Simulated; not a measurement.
Take a crystal in which Mg has been replaced by Be on all its sites, with the cell rescaled by a rough guess (in some cases also distorted within its space group) and nothing relaxed:

```cif
data_structure
_symmetry_space_group_name_H-M 'P 1'
_symmetry_Int_Tables_number 1
_cell_length_a 3.0869
_cell_length_b 3.5005
_cell_length_c 3.5005
_cell_angle_alpha 40.910
_cell_angle_beta 90.000
_cell_angle_gamma 90.000
_cell_volume 24.77
loop_
_atom_site_label
_atom_site_type_symbol
_atom_site_fract_x
_atom_site_fract_y
_atom_site_fract_z
_atom_site_occupancy
Be1 Be 0.50000 0.00097 0.00097 1
F1 F 0.00000 0.57021 0.57021 1
F2 F 0.50000 0.30382 0.30382 1
```

The calculation used an electronic-structure code, DFT PBE, scalar-relativistic, plane waves, PAW.

Cutoff 420 eV; k points 8×10×10 on the computed 3-atom cell (Γ-centred); Gaussian smearing, width 0.02 eV; no spin polarisation.

Task: What pressure does the cell carry?

Result: The pressure is -6.8 GPa (positive in compression), so the cell would contract.

Task: Is it a metal on this mesh?

Result: No: the gap is 5.27 eV, the least direct gap 6.10 eV.

Task: What is its energy against the elements in their standard states?

Result: -2.385 eV/atom at this unrelaxed geometry, with the elements in the same functional.

Run times: 3 timed runs behind this (inputs of 2 to 3 atoms) took 3.8 to 12 s of wall time each, on one thread (processor not recorded). Among them: PBE single point, 12 s. Launch command of the longest: `dft run input.yaml --threads 1 --pin off --max-ram 1331MiB --backend cpu --events-out ev --progress --plain --runs-dir out`. The program was a development build.
